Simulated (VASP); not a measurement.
## NaYSe2 under changes of volume

One of the cells (25.995 Å³/atom); the others are scaled copies at fixed shape and fractional positions:

```
CELL_PARAMETERS angstrom
2.07551 1.19830 6.96800
-2.07551 1.19830 6.96800
0.00000 -2.39660 6.96800
ATOMIC_POSITIONS crystal
Y 0.50000 0.50000 0.50000
Se 0.24404 0.24404 0.24404
Se 0.75596 0.75596 0.75596
Na 0.00000 0.00000 0.00000
```

The cell comes from a database or a generator and needn't be the stable form of this composition.

```yaml
Program: VASP 6.6.1
Functional: PBE
Potentials_or_basis: VASP PAW PBE potentials, release 64 (Y_sv, Se, Na_pv)
Cutoff: 520 eV
k_mesh: 8 × 8 × 8
Occupations: fermi-dirac, width 0.05 eV
Spin: no spin polarisation
```

```csv
volume (Å³/atom),energy over the lowest point (meV/atom),pressure (GPa),gap on the mesh (eV),largest force (eV/Å)
23.956,25.88,4.6,1.73,0.340
24.466,?,?,?,?
24.976,5.16,1.9,1.80,0.091
25.995,0.00,-0.3,1.86,0.124
26.505,2.34,-1.2,1.88,0.220
27.014,7.53,-2.1,1.90,0.310
```

What does the run at 24.466 Å³/atom give?

Energy over the lowest point 13.37 meV/atom; pressure 3.2 GPa; gap on the mesh 1.77 eV; largest force 0.211 eV/Å.

Worked out: A Birch-Murnaghan fit of order 3 (a polynomial in V^(-2/3)) to the other rows has its minimum at 25.87 Å³/atom with B0 = V·E''(V) = 52 GPa and B' = 4.1 at fixed shape and positions, which overstates the stiffness. It gives 13.37 meV/atom at 24.466 Å³/atom, against the run's 13.37, and -dE/dV = 3.2 GPa, against 3.2. A straight line through the other rows of the gap, of slope 1.43 eV per unit of ln V, gives 1.77 eV, against the run's 1.77.

Energies are extrapolated to zero smearing.

A mesh can miss the band edges. Spin-orbit coupling on Se, Y is left out.

Timing: 6 timed runs behind this (PBE equation of state; inputs of 4 atoms) needed 4.4 to 5.9 min of wall time each (median 5.1 min), on one MPI rank of AMD EPYC 9R45 (Zen 5). Launch command: `mpirun -np 1 vasp_std > vasp.out`. The hosts were shared with other jobs, which can slow a run.
